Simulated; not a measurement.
# Sn2Pt: relaxation of cell and atoms with PBE+D4

Crystal: Sn2Pt.

```
Pt Sn
1.0
     0.00000    3.21250    3.21250
     3.21250    0.00000    3.21250
     3.21250    3.21250    0.00000
Pt Sn
1 2
Direct
  0.00000 0.00000 0.00000
  0.75000 0.75000 0.75000
  0.25000 0.25000 0.25000
```

```
Program             : unnamed code
Task                : relaxation of cell and atoms
Functional          : PBE
Dispersion          : D4
Potentials or basis : built-in PAW
Cutoff              : 420 eV (not typed: the program's choice for these potentials)
k mesh              : 7 × 7 × 7
Occupations         : fermi-dirac, width 0.05 eV
Spin                : no spin polarisation
```

```
Relaxed volume                         : 22.66 Å³/atom
Relaxed cell                           : a = 4.581 Å, b = 4.581 Å, c = 4.581 Å, α = 60.00°, β = 60.00°, γ = 60.00°
Space group after relaxing (to 0.05 Å) : Fm-3m (No. 225)
Energy gained by relaxing              : 4.8 meV/atom
Ionic steps                            : 4
Pressure after relaxing                : 0.0 GPa
Band gap on the k mesh                 : none (metal or under the smearing width)
```

The path:
| step | energy change (eV) | largest force (eV/Å) | volume (Å³) |
| --- | --- | --- | --- |
| 1 | 0.0000 | 0.0000 | 66.31 |
| 2 | -0.0133 | 0.0000 | 68.12 |
| 3 | -0.0135 | 0.0000 | 67.98 |
| 4 | -0.0143 | 0.0000 | 67.98 |

Final structure:
```
CELL_PARAMETERS angstrom
0.00000 3.23930 3.23930
3.23930 0.00000 3.23930
3.23930 3.23930 0.00000
ATOMIC_POSITIONS crystal
Pt 0.00000 0.00000 0.00000
Sn 0.75000 0.75000 0.75000
Sn 0.25000 0.25000 0.25000
```

Levels at points of the mesh, in eV from the Fermi level:
```
           k point  band 20  band 21  band 22  band 23  band 24  band 25  band 26  band 27
(0.00, 0.00, 0.00)    -3.62    -3.06     2.28     2.28     2.28     2.62     2.62     2.62
```

Wall time 2.8 s on 2 threads of AMD EPYC 9R45 96-Core Processor (Zen 5), on a shared host, peak memory 0.4 GiB.

Caveat: the plane-wave basis is chosen anew once the cell has moved, so the energies of steps on either side of that aren't comparable; pairwise dispersion overbinds metals, which lowers pressure and volume. Zero-point motion and thermal expansion aren't in these numbers.
